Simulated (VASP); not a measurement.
KNbO3:

```
CELL_PARAMETERS angstrom
4.02918 0.00000 0.00000
0.00000 4.02918 0.00000
0.00000 0.00000 4.02918
ATOMIC_POSITIONS crystal
Nb 0.50000 0.50000 0.50000
K 0.00000 0.00000 0.00000
O 0.50000 0.50000 0.00000
O 0.50000 0.00000 0.50000
O 0.00000 0.50000 0.50000
```

Measurements of this composition are mostly on another form, of space group No. 38.

| Item | Value |
| --- | --- |
| Program | VASP 6.6.1 |
| Task | relaxation of cell and atoms |
| Functional | vdW-DF-cx |
| Potentials or basis | VASP PAW PBE potentials, release 64 (Nb_sv, K_sv, O) |
| Cutoff | 600 eV |
| k mesh | 5 × 5 × 5 |
| Occupations | fermi-dirac, width 0.05 eV |
| Spin | no spin polarisation |

At the start: pressure -4.7 GPa; volume 13.08 Å³/atom.

How do energy, volume and symmetry change on relaxing?

Over 3 steps the energy falls by 5.1 meV/atom and the volume is 12.74 Å³/atom (-2.6 %); space group Pm-3m (No. 221, to 0.05 Å).

The path:
```csv
step,energy change (eV),largest force (eV/Å),pressure (GPa),volume (Å³)
1,0.0000,0.0000,-4.68,65.41
2,0.0071,0.0000,5.86,61.86
3,-0.0256,0.0000,-0.03,63.71
```

Final structure:
```yaml
crystal:
  lattice:
    - [3.99390, 0.00000, 0.00000]
    - [0.00000, 3.99390, 0.00000]
    - [0.00000, 0.00000, 3.99390]
  atoms:
    - { symbol: Nb, position: [0.50000, 0.50000, 0.50000] }
    - { symbol: K, position: [0.00000, 0.00000, 0.00000] }
    - { symbol: O, position: [0.50000, 0.50000, 0.00000] }
    - { symbol: O, position: [0.50000, 0.00000, 0.50000] }
    - { symbol: O, position: [0.00000, 0.50000, 0.50000] }
```

Caveat: the PAW data sets were made with another functional, which shifts forces and pressure a little.

Cost: the vdW-DF-cx cell relaxation behind this (5 atoms in its input) took 1.9 min of wall time on one MPI rank of Intel Xeon Platinum 8488C (Sapphire Rapids). The command was `mpirun -np 1 vasp_std > vasp.out`. The host was shared, so the time is rough.
